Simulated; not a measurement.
Crystal: Mo2C.

```
Mo C
1.0
     3.05605    0.00000    0.00000
    -1.52802    2.64662    0.00000
     0.00000    0.00000    4.63896
Mo C
2 1
Direct
  0.66667 0.33333 0.75023
  0.33333 0.66667 0.24977
  0.00000 0.00000 0.50000
```

The cell comes from a database or a generator and needn't be the stable form of this composition.

| Property | Result |
| --- | --- |
| Program | unnamed code |
| Task | relaxation of cell and atoms |
| Functional | revPBE |
| Potentials or basis | built-in PAW |
| Cutoff | 420 eV (not typed: the program's choice for these potentials) |
| k mesh | 10 × 10 × 6 |
| Occupations | fermi-dirac, width 0.05 eV |
| Spin | no spin polarisation |

At the start: volume 12.51 Å³/atom.

Question: How do energy, volume and symmetry change on relaxing?

Answer: It ends after 5 steps and the volume is 12.70 Å³/atom (+1.6 %); space group P-3m1 (No. 164, to 0.05 Å).

The path:
```tsv
step	energy change (eV)	largest force (eV/Å)	volume (Å³)
1	0.0000	0.1035	37.52
2	-0.0086	0.0963	38.13
3	-0.0089	0.0077	38.12
4	-0.0090	0.0000	38.11
5	-0.0097	0.0001	38.11
```

Final structure:
```xyz
3
Lattice="3.0632 0.0000 0.0000 -1.5316 2.6528 0.0000 0.0000 0.0000 4.6894" Properties=species:S:1:pos:R:3 pbc="T T T"
Mo    1.5316    0.8843    3.5169
Mo    0.0000    1.7685    1.1726
C     0.0000    0.0000    2.3447
```

Caveat: the plane-wave basis is chosen anew once the cell has moved, so the energies of steps on either side of that aren't comparable; the PAW data sets come from PBE, with cores solved anew for the run's functional, which leaves a small shift of forces and pressure.

Timing: the revPBE cell relaxation behind this (3 atoms in its input) took 4.8 s on 2 threads of Intel Xeon 6975P-C (Granite Rapids), with a peak memory of 0.42 GiB. Launch command: `dft run input.yaml --threads 2 --pin off --max-ram 5632MiB --backend cpu --events-out ev --progress --plain --runs-dir out`. The host was shared, and the program was a development build.
